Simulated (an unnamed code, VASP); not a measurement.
AlP in VASP and in the unnamed code

Contents of INCAR:

```
PREC     = Accurate       # precision mode
ENCUT    = 600            # plane-wave cutoff, eV
EDIFF    = 1E-6           # SCF threshold, eV
ISMEAR   = 0              # smearing method
SIGMA    = 0.02           # smearing width, eV
LREAL    = F              # projectors in reciprocal space
LASPH    = T              # aspherical terms in the spheres
NELM     = 100            # most SCF steps
ALGO     = Fast           # electronic algorithm
ISIF     = 3              # what is computed and relaxed
LWAVE    = F              # write WAVECAR
LCHARG   = F              # write CHGCAR
GGA      = PE             # functional
IVDW     = 12             # dispersion correction
IBRION   = 2              # ionic algorithm
NSW      = 70             # ionic steps
EDIFFG   = -0.005         # ionic threshold
```

The input KPOINTS:

```
regular mesh
0
Gamma
  9 9 4
```

Contents of POSCAR:

```
AlP
1.0
    3.8876750279      0.0000000000      0.0000000000
   -1.9438375140      3.3668253358      0.0000000000
    0.0000000000      0.0000000000      6.3807248125
Al P
2 2
Direct
    0.3333333333      0.6666666667      0.0000436902
    0.6666666667      0.3333333333      0.5000436902
    0.3333333333      0.6666666667      0.3749563098
    0.6666666667      0.3333333333      0.8749563098
```

Input for the unnamed code:

```yaml
crystal:
  lattice:
    - [3.8876750279, 0.0, 0.0]
    - [-1.943837514, 3.3668253358, 0.0]
    - [0.0, 0.0, 6.3807248125]
  atoms:
    - { symbol: Al, position: [0.3333333333, 0.6666666667, 4.36902e-05] }
    - { symbol: Al, position: [0.6666666667, 0.3333333333, 0.5000436902] }
    - { symbol: P, position: [0.3333333333, 0.6666666667, 0.3749563098] }
    - { symbol: P, position: [0.6666666667, 0.3333333333, 0.8749563098] }
basis:
  ecutwfc: 420
kpoints:
  mp_grid: { grid: [9, 9, 4] }
hamiltonian:
  xc: pbe
  dispersion: d3bj
scf:
  occupations: { method: gaussian, width: 0.02 }
output:
  forces: true
  stress: true
  eigenvalues: true
relax:
  adjacent_minimum: "off"
  f_tol: 0.005
  max_steps: 50
  cell: { stress_tol: 0.05 }
```

Alike in both runs: task relaxation of cell and atoms; functional PBE; dispersion D3(BJ); k mesh 9 × 9 × 4; occupations gaussian, width 0.02 eV; no spin polarisation.

|  | VASP | unnamed code |
| --- | --- | --- |
| version | VASP 6.6.1 | unnamed code |
| potentials or method | VASP PAW PBE potentials, release 64 (Al, P) | scalar-relativistic, plane waves, PAW |
| plane-wave cutoff (eV) | 600 | 420 |
| valence electrons in the cell | 16 | 16 |

The unnamed code gave:

```
gap on the k mesh at the Fermi level, each at its own relaxed structure (eV) : 1.98
relaxed volume (Å³/atom)                                                     : 20.26
relaxed cell length with the largest relative difference (Å)                 : 6.321
energy change over the relaxation (meV/atom)                                 : -5
```

**Question.** What did VASP give for the same quantities?

**Answer.** gap on the k mesh at the Fermi level, each at its own relaxed structure (eV): 1.97; relaxed volume (Å³/atom): 20.24; relaxed cell length with the largest relative difference (Å): 6.319; energy change over the relaxation (meV/atom): -5.

Caveats: an odd mesh through Γ misses points on the zone boundary, where band edges often lie.

Run times:

- unnamed code: 16 s of wall time on 1 thread of an Intel Xeon Platinum 8488C (Sapphire Rapids), started by `dft run input.yaml --threads 1 --pin off --max-ram 2560MiB --backend cpu --events-out ev --progress --plain --runs-dir out`.

Each run was timed once on a shared host, so it is rough. The unnamed code's time covers its whole relaxation, of 4 steps. The unnamed code was a development build. These times show the scale of the cost.
